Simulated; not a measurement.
A plane-wave DFT run (scalar-relativistic PAW potentials unless the input names others): input and command.

```yaml
crystal:
  lattice:
    - [2.8300636, 0.0, 0.0]
    - [0.0, 2.8300636, 0.0]
    - [0.0, 0.0, 3.8501372]
  atoms:
    - { symbol: Nb, position: [0.0, 0.0, 0.0] }
    - { symbol: Rh, position: [0.5, 0.5, 0.5] }
basis:
  ecutwfc: 420
kpoints:
  mp_grid: { grid: [14, 14, 12] }
hamiltonian:
  xc: pbesol
scf:
  occupations: { method: fermi_dirac, width: 0.3 }
  n_extra_bands: 0
  max_iter: 75
output:
  forces: true
  eigenvalues: true
  stress: true
```

```bash
dft run input.yaml --threads 1 --pin off --max-ram 1331MiB --backend cpu --events-out ev --progress --plain --runs-dir out
```

**Question.** What is wrong with this input?

**Answer.** The program refuses it, because of too few bands (scf.n_extra_bands: not typed → 0). Also changed, but not at fault: scf.occupations: {"method": "gaussian", "width": 0.1} → {"method": "fermi_dirac", "width": 0.3}. With the sound run's settings it is accepted.

Abridged log:
```
Error: inconsistent input (scf.n_extra_bands, scf.occupations.method): n_bands = 15 leaves no empty band above the 15 bands per channel that the deck's 30 electrons occupy, and the occupations search for the Fermi level (a smearing at a finite width, or tetrahedra): a level found among occupied bands alone can fill a metal as an insulator; raise scf.n_extra_bands until at least 16 bands are solved (omitted, it auto-derives to 21) (see scf.n_extra_bands in the input reference)
```